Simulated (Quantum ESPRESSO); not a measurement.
# CsO2 (I4/mmm) in Quantum ESPRESSO: reference runs

Aim: a first look at CsO2 with PBE, on the cell as given and on a disturbed one, and energy against volume gives the equilibrium volume and stiffness.

All numbers are computed with Quantum ESPRESSO 7.5; they aren't measurements. Logs are shortened: lines on timing, memory, paths and dates and some standing lists are left out, and cuts for length are marked.

**1. The crystal as given**

Symmetry: I4/mmm, No. 139, tetragonal system. Conventional cell: a = 4.477 Å, b = 4.477 Å, c = 7.350 Å, α = 90.00°, β = 90.00°, γ = 90.00°. Cs (site symmetry 4/mmm) is surrounded by 10 O at 3.08 to 3.22 Å. Around O (site symmetry 4mm) lie 1 O at 1.19 Å.

**2. Single point, PBE**

Input file pw.in:

```
&CONTROL
  calculation = 'scf'
  prefix = 'pwscf'
  outdir = './tmp'
  pseudo_dir = './pseudo'
  tprnfor = .true.
  tstress = .true.
  disk_io = 'nowf'
/
&SYSTEM
  ibrav = 0
  nat = 3
  ntyp = 2
  ecutwfc = 55
  ecutrho = 440
  nbnd = 17
  occupations = 'smearing'
  smearing = 'fd'
  degauss = 0.00367493
/
&ELECTRONS
  conv_thr = 6d-10
  electron_maxstep = 120
  mixing_beta = 0.5
/
ATOMIC_SPECIES
Cs   132.9055 Cs_pbe_v1.uspp.F.UPF
O     15.9990 O.pbe-n-kjpaw_psl.0.1.UPF
CELL_PARAMETERS angstrom
  -2.2385000000    2.2385000000    3.6750000000
   2.2385000000   -2.2385000000    3.6750000000
   2.2385000000    2.2385000000   -3.6750000000
ATOMIC_POSITIONS crystal
Cs     0.0000000000    0.0000000000    0.0000000000
O      0.5811000000    0.5811000000    0.0000000000
O      0.4189000000    0.4189000000    0.0000000000
K_POINTS automatic
8 8 8 0 0 0
```

Potentials or basis: SSSP 1.3 efficiency PBE.

Command:

```
> OMP_NUM_THREADS=1 pw.x -in pw.in > pw.out
```

pw.out:

```text
This program is part of the open-source Quantum ESPRESSO suite
     for quantum simulation of materials; please cite
         "P. Giannozzi et al., J. Phys.:Condens. Matter 21 395502 (2009);
         "P. Giannozzi et al., J. Phys.:Condens. Matter 29 465901 (2017);
         "P. Giannozzi et al., J. Chem. Phys. 152 154105 (2020);
     in publications or presentations arising from this work. More details at

     file O.pbe-n-kjpaw_psl.0.1.UPF: wavefunction(s)  2P renormalized
     Message from routine setup:
     using ibrav=0 with symmetry is DISCOURAGED, use correct ibrav instead

     G-vector sticks info
     --------------------
     sticks:   dense  smooth     PW     G-vecs:    dense   smooth      PW
     Sum        2913    1461    487                77587    27429    5295

     Using Slab Decomposition

     bravais-lattice index     =            0
     lattice parameter (alat)  =       9.1661  a.u.
     unit-cell volume          =     497.0821 (a.u.)^3
     number of atoms/cell      =            3
     number of atomic types    =            2
     number of electrons       =        21.00
     number of Kohn-Sham states=           17
     kinetic-energy cutoff     =      55.0000  Ry
     charge density cutoff     =     440.0000  Ry
     scf convergence threshold =      6.0E-10
     mixing beta               =       0.5000
     number of iterations used =            8  plain     mixing
     Exchange-correlation= SLA  PW   PBX  PBC
                           (   1   4   3   4   0   0   0)

     celldm(1)=   9.166124  celldm(2)=   0.000000  celldm(3)=   0.000000
     celldm(4)=   0.000000  celldm(5)=   0.000000  celldm(6)=   0.000000

     crystal axes: (cart. coord. in units of alat)
               a(1) = (  -0.461498   0.461498   0.757653 )
               a(2) = (   0.461498  -0.461498   0.757653 )
               a(3) = (   0.461498   0.461498  -0.757653 )

     reciprocal axes: (cart. coord. in units 2 pi/alat)
               b(1) = (  0.000000  1.083427  0.659933 )
               b(2) = (  1.083427  0.000000  0.659933 )
               b(3) = (  1.083427  1.083427  0.000000 )

     PseudoPot. # 1 for Cs read from file:
     Cs_pbe_v1.uspp.F.UPF
     Pseudo is Ultrasoft + core correction, Zval =  9.0
     Generated by new atomic code, or converted to UPF format
     Using radial grid of  905 points,  6 beta functions with:
                l(1) =   0
                l(2) =   0
                l(3) =   1
                l(4) =   1
                l(5) =   2
                l(6) =   2
     Q(r) pseudized with  6 coefficients,  rinner =    1.500   1.500   1.500
                                                       1.500   1.500

     PseudoPot. # 2 for O  read from file:
     O.pbe-n-kjpaw_psl.0.1.UPF
     Pseudo is Projector augmented-wave + core cor, Zval =  6.0
     Generated using "atomic" code by A. Dal Corso  v.5.0.99 svn rev. 10869
     Shape of augmentation charge: BESSEL
     Using radial grid of 1095 points,  4 beta functions with:
                l(1) =   0
                l(2) =   0
                l(3) =   1
                l(4) =   1
     Q(r) pseudized with 0 coefficients

     atomic species   valence    mass     pseudopotential
     Cs                9.00   132.90550     Cs( 1.00)
     O                 6.00    15.99900     O ( 1.00)

     16 Sym. Ops., with inversion, found

   Cartesian axes

     site n.     atom                  positions (alat units)
         1        Cs     tau(   1) = (   0.0000000   0.0000000   0.0000000  )
         2        O      tau(   2) = (  -0.0000000  -0.0000000   0.8805446  )
         3        O      tau(   3) = (  -0.0000000  -0.0000000   0.6347619  )

     number of k points=    59  Fermi-Dirac smearing, width (Ry)=  0.0037
                       cart. coord. in units 2pi/alat
        k(    1) = (   0.0000000   0.0000000   0.0000000), wk =   0.0039062
        k(    2) = (   0.1354284   0.1354284   0.0000000), wk =   0.0156250
        k(    3) = (   0.2708568   0.2708568   0.0000000), wk =   0.0156250
        k(    4) = (   0.4062852   0.4062852   0.0000000), wk =   0.0156250
        k(    5) = (  -0.5417137  -0.5417137   0.0000000), wk =   0.0078125
        k(    6) = (   0.1354284   0.0000000   0.0824916), wk =   0.0312500
[... 51 lines left out ...]
        k(   58) = (  -0.9479989  -0.1354284  -0.0000000), wk =   0.0156250
        k(   59) = (  -1.0834273  -1.0834273  -0.6599325), wk =   0.0039062

     Dense  grid:    77587 G-vectors     FFT dimensions: (  64,  64,  64)

     Smooth grid:    27429 G-vectors     FFT dimensions: (  45,  45,  45)

     Initial potential from superposition of free atoms

     starting charge      20.9606, renormalised to      21.0000
     Starting wfcs are   21 randomized atomic wfcs

     Self-consistent Calculation

     iteration #  1     ecut=    55.00 Ry     beta= 0.50
     Davidson diagonalization with overlap
     ethr =  1.00E-02,  avg # of iterations =  4.5

     total energy              =    -146.17958251 Ry
     estimated scf accuracy    <       0.24824827 Ry

     iteration #  2     ecut=    55.00 Ry     beta= 0.50
     Davidson diagonalization with overlap
     ethr =  1.18E-03,  avg # of iterations =  4.0
[... 11 lines left out ...]
     iteration #  4     ecut=    55.00 Ry     beta= 0.50
     Davidson diagonalization with overlap
     ethr =  1.63E-05,  avg # of iterations =  5.4

     total energy              =    -146.24468524 Ry
     estimated scf accuracy    <       0.00021004 Ry

     iteration #  5     ecut=    55.00 Ry     beta= 0.50
     Davidson diagonalization with overlap
     c_bands:  1 eigenvalues not converged
     ethr =  1.00E-06,  avg # of iterations =  4.5

     total energy              =    -146.24471905 Ry
     estimated scf accuracy    <       0.00000666 Ry

     iteration #  6     ecut=    55.00 Ry     beta= 0.50
     Davidson diagonalization with overlap
     ethr =  3.17E-08,  avg # of iterations =  4.8

     total energy              =    -146.24472458 Ry
     estimated scf accuracy    <       0.00000042 Ry
[... 12 lines left out ...]
     total energy              =    -146.24472492 Ry
     estimated scf accuracy    <          2.2E-09 Ry

     iteration #  9     ecut=    55.00 Ry     beta= 0.50
     Davidson diagonalization with overlap
     ethr =  1.03E-11,  avg # of iterations =  3.0

     End of self-consistent calculation

          k = 0.0000 0.0000 0.0000 (  3413 PWs)   bands (ev):

   -22.0243 -16.7775  -8.9985  -3.7439  -3.7439  -3.3687  -2.8888  -1.9084
    -1.9084   4.5435   4.5435   7.7997   9.0945  10.7638  11.2098  11.2098
    11.4521

          k = 0.1354 0.1354 0.0000 (  3412 PWs)   bands (ev):

   -22.0210 -16.7741  -9.0080  -3.8194  -3.6625  -3.3800  -2.8201  -2.1986
    -1.8782   4.4727   4.6606   8.1976   9.4951  10.6641  10.9630  11.1148
    11.5844
[... 7 lines left out ...]
          k = 0.4063 0.4063 0.0000 (  3438 PWs)   bands (ev):

   -22.0083 -16.7401  -9.0587  -4.3058  -4.1588  -3.3933  -2.7584  -1.8376
    -1.7262   4.1422   4.9622   9.7352  10.0193  11.0773  11.7745  12.1871
    12.2234

          k =-0.5417-0.5417 0.0000 (  3442 PWs)   bands (ev):

   -22.0063 -16.7293  -9.0701  -4.5382  -4.2245  -3.3880  -2.7640  -1.6935
    -1.5629   4.0763   4.9640   9.6351  10.2193  11.3162  12.3777  12.4672
    13.5327

          k = 0.1354 0.0000 0.0825 (  3401 PWs)   bands (ev):

   -22.0221 -16.7755  -9.0029  -3.7958  -3.7085  -3.5305  -2.6805  -1.9782
    -1.9764   4.5696   4.5893   8.0282   9.2253  10.6672  10.9763  11.2259
    11.5688
[... 73 lines left out ...]
          k =-0.5417-0.0000-0.3300 (  3426 PWs)   bands (ev):

   -22.0097 -16.7636  -9.0293  -4.2922  -3.6077  -3.4182  -2.4795  -2.4507
    -2.0106   4.7984   4.8696   8.2888  10.1744  11.1664  11.5072  12.2140
    12.7372

          k =-0.4063 0.1354-0.3300 (  3421 PWs)   bands (ev):

   -22.0103 -16.7600  -9.0306  -4.2667  -3.8367  -3.5339  -2.4473  -2.1242
    -1.9547   4.7492   4.8377   8.5283  10.0837  10.7923  11.1862  11.9537
    12.7034

          k =-0.2709 0.2709-0.3300 (  3419 PWs)   bands (ev):

   -22.0108 -16.7564  -9.0319  -4.1594  -4.1405  -3.5520  -2.4310  -2.0454
    -1.7369   4.6821   4.8278   8.9496   9.5904  10.5846  11.1701  11.5186
    12.6534

          k = 0.2709 0.2709 0.1650 (  3426 PWs)   bands (ev):

   -22.0131 -16.7601  -9.0215  -4.0380  -3.9821  -3.5457  -2.4184  -2.2910
    -1.7844   4.4210   4.8691   8.9841   9.8714  10.6573  10.7818  11.5758
    12.1096
[... 67 lines left out ...]
          k =-0.9480-0.2709-0.2475 (  3427 PWs)   bands (ev):

   -22.0115 -16.7586  -9.0704  -4.1594  -3.9684  -3.5429  -2.3906  -2.1101
    -1.8253   4.8455   4.8722   8.7224   9.3316  10.4620  11.4373  11.9392
    12.6366

          k = 0.0000 0.5417-0.1650 (  3432 PWs)   bands (ev):

   -22.0098 -16.7623  -9.0554  -4.1333  -3.5667  -3.4232  -2.4714  -2.4427
    -2.2424   4.7630   4.8501   8.6025  10.0238  11.2021  11.3482  12.4908
    12.8350

          k =-0.9480-0.4063-0.1650 (  3432 PWs)   bands (ev):

   -22.0089 -16.7552  -9.0821  -4.1718  -3.8087  -3.5108  -2.4565  -2.2875
    -1.9668   4.7530   4.9152   8.8345   9.8163  11.1577  11.4634  12.4769
    12.6608

          k =-0.8126-0.2709-0.1650 (  3428 PWs)   bands (ev):

   -22.0088 -16.7502  -9.0937  -4.2385  -3.9502  -3.5176  -2.4489  -2.2702
    -1.6873   4.7359   4.9103   9.3197   9.4002  10.7590  11.8852  11.9218
    12.4532

          k = 0.0000 0.4063-0.0825 (  3422 PWs)   bands (ev):

   -22.0132 -16.7667  -9.0404  -3.9629  -3.4806  -3.4471  -2.5711  -2.3764
    -2.3394   4.6473   4.7433   8.8012   9.8994  10.6297  11.3549  12.0025
    12.0479

          k = 0.1354 0.5417-0.0825 (  3424 PWs)   bands (ev):

   -22.0093 -16.7568  -9.0720  -4.0908  -3.6378  -3.5112  -2.5587  -2.2935
    -2.1840   4.5832   4.9113   9.1010   9.8437  11.1616  11.4829  12.1569
    13.1872

          k =-0.8126-0.4063-0.0825 (  3430 PWs)   bands (ev):

   -22.0074 -16.7446  -9.0957  -4.3243  -3.8541  -3.5253  -2.5741  -2.2258
    -1.7088   4.5117   4.9583   9.4431   9.9474  10.9760  11.8928  12.4215
    12.6433
[... 13 lines left out ...]
          k = 0.2709 0.5417 0.0000 (  3435 PWs)   bands (ev):

   -22.0081 -16.7452  -9.0756  -4.2685  -3.9398  -3.4191  -2.7299  -2.0069
    -1.8726   4.3301   4.9630   9.6139   9.9692  10.9940  11.8819  11.8870
    13.2847

          k =-0.6771-0.4063 0.0000 (  3440 PWs)   bands (ev):

   -22.0065 -16.7359  -9.0882  -4.4644  -4.0251  -3.4161  -2.7364  -1.9700
    -1.5935   4.2757   4.9728   9.5692  10.6027  10.6364  12.4399  12.5132
    12.8984

          k = 0.5417 0.5417 0.3300 (  3424 PWs)   bands (ev):

   -22.0060 -16.7319  -9.0198  -4.3872  -4.3872  -4.0102  -2.0901  -1.6299
    -1.6299   4.5530   4.5530   9.9722   9.9722  10.3375  10.8258  13.5370
    13.7453
[... 19 lines left out ...]
          k =-0.9480-0.1354-0.1650 (  3422 PWs)   bands (ev):

   -22.0120 -16.7553  -9.1305  -4.0415  -3.9391  -3.6822  -2.3523  -2.0681
    -1.7591   4.9322   4.9500   8.4009   9.3154  10.2517  11.9968  12.1146
    12.6862

          k = 0.0000 0.6771-0.0825 (  3423 PWs)   bands (ev):

   -22.0089 -16.7568  -9.1121  -4.0406  -3.5853  -3.5393  -2.5292  -2.2734
    -2.2574   4.8433   4.9146   8.8799   9.6412  11.3229  11.7788  12.4164
    12.6812

          k =-0.9480-0.2709-0.0825 (  3428 PWs)   bands (ev):

   -22.0094 -16.7518  -9.1416  -4.1293  -3.7642  -3.5263  -2.5302  -2.3122
    -1.7899   4.8562   4.9803   8.7756   9.6736  10.5956  12.0490  12.3954
    12.8908
[... 7 lines left out ...]
          k = 0.1354 0.6771 0.0000 (  3429 PWs)   bands (ev):

   -22.0083 -16.7525  -9.1176  -4.1301  -3.6366  -3.4659  -2.5923  -2.4502
    -1.9545   4.7093   4.9644   9.2402   9.5666  11.2847  12.0946  12.1432
    12.6503

          k =-0.8126-0.2709 0.0000 (  3436 PWs)   bands (ev):

   -22.0080 -16.7468  -9.1332  -4.2778  -3.6999  -3.4677  -2.5972  -2.4350
    -1.6662   4.6848   4.9932   9.3344   9.6316  10.8673  11.9485  12.6475
    12.9197

          k = 0.0000 0.0000 0.4949 (  3404 PWs)   bands (ev):

   -22.0137 -16.7553  -9.1462  -3.9555  -3.9555  -3.8377  -2.3402  -1.7883
    -1.7883   4.9662   4.9662   8.0149   9.0905  10.3690  12.0587  12.2797
    12.2797

          k =-1.0834-0.1354-0.0825 (  3417 PWs)   bands (ev):

   -22.0117 -16.7519  -9.1753  -3.9961  -3.9297  -3.6135  -2.5633  -1.8478
    -1.8432   4.9880   4.9978   8.1099   9.6010  10.3292  12.1337  12.6402
    12.9330

          k = 0.0000 0.8126-0.0000 (  3420 PWs)   bands (ev):

   -22.0097 -16.7525  -9.1612  -4.0132  -3.7933  -3.4931  -2.6646  -2.0356
    -2.0273   4.9387   4.9761   8.5404   9.8874  10.5064  12.2392  12.3919
    12.8239

          k =-0.9480-0.1354-0.0000 (  3412 PWs)   bands (ev):

   -22.0106 -16.7504  -9.1798  -4.0776  -3.8338  -3.4991  -2.6725  -2.0617
    -1.7372   4.9555   5.0126   8.2821   9.9693  10.1441  12.1870  12.8238
    13.2643

          k =-1.0834-1.0834-0.6599 (  3428 PWs)   bands (ev):

   -22.0120 -16.7499  -9.1995  -3.9901  -3.9901  -3.5068  -2.6902  -1.7662
    -1.7662   5.0203   5.0203   7.8883   9.5043  10.6035  12.1931  12.9130
    12.9130

     the Fermi energy is     4.8940 ev

!    total energy              =    -146.24472492 Ry
     estimated scf accuracy    <          4.2E-11 Ry
     smearing contrib. (-TS)   =      -0.00476923 Ry
     internal energy E=F+TS    =    -146.23995569 Ry

     The total energy is F=E-TS. E is the sum of the following terms:
     one-electron contribution =     -51.17856103 Ry
     hartree contribution      =      35.38743320 Ry
     xc contribution           =     -45.10499656 Ry
     ewald contribution        =     -66.29800063 Ry
     one-center paw contrib.   =     -19.04583069 Ry

     convergence has been achieved in   9 iterations

     Forces acting on atoms (cartesian axes, Ry/au):

     atom    1 type  1   force =     0.00000000    0.00000000    0.00000000
     atom    2 type  2   force =     0.00000000    0.00000000    0.37542933
     atom    3 type  2   force =    -0.00000000   -0.00000000   -0.37542933

     Total force =     0.530937     Total SCF correction =     0.000012

     Computing stress (Cartesian axis) and pressure

          total   stress  (Ry/bohr**3)                   (kbar)     P=       76.08
  -0.00002438  -0.00000000  -0.00000000           -3.59       -0.00       -0.00
  -0.00000000  -0.00002438  -0.00000000           -0.00       -3.59       -0.00
  -0.00000000  -0.00000000   0.00160034           -0.00       -0.00      235.42

=------------------------------------------------------------------------------=
   JOB DONE.
=------------------------------------------------------------------------------=
```

It took 66 s on 1 thread of Arm Neoverse V2, shared host; peak memory 0.36 GiB.

Results:

```yaml
Free_energy: -1989.7608 eV
Pressure: 7.6 GPa
Largest_force: 9.653 eV/Å
Band_gap_on_the_k_mesh: none (metal or under the smearing width)
```

Forces on the atoms (eV/Å):
```
Cs   0.000  0.000  0.000
O    0.000  0.000  9.653
O    0.000  0.000 -9.653
```

Stress tensor (GPa, compression positive):
```
-0.36  0.00  0.00
 0.00 -0.36  0.00
 0.00  0.00 23.54
```

Levels at points of the mesh, in eV from the Fermi level:
| k point | band 8 | band 9 | band 10 | band 11 | band 12 | band 13 | band 14 | band 15 |
| --- | --- | --- | --- | --- | --- | --- | --- | --- |
| (0.00, 0.00, 0.00) | -6.80 | -6.80 | -0.35 | -0.35 | 2.91 | 4.20 | 5.87 | 6.32 |
| (0.00, 0.00, -0.50) | -6.59 | -6.46 | -0.82 | 0.07 | 4.74 | 5.33 | 6.42 | 7.48 |
| (0.00, -0.50, 0.00) | -7.34 | -6.90 | -0.10 | -0.02 | 3.39 | 5.28 | 6.27 | 6.61 |
| (-0.50, -0.50, -0.50) | -6.66 | -6.66 | 0.13 | 0.13 | 2.99 | 4.61 | 5.71 | 7.30 |

Caveat: an odd number of electrons without spin polarisation forces a metal; a magnetic or distorted state may lie lower. The run has no spin-orbit coupling, so splittings on Cs are missing.

[end of part 1 of 2]
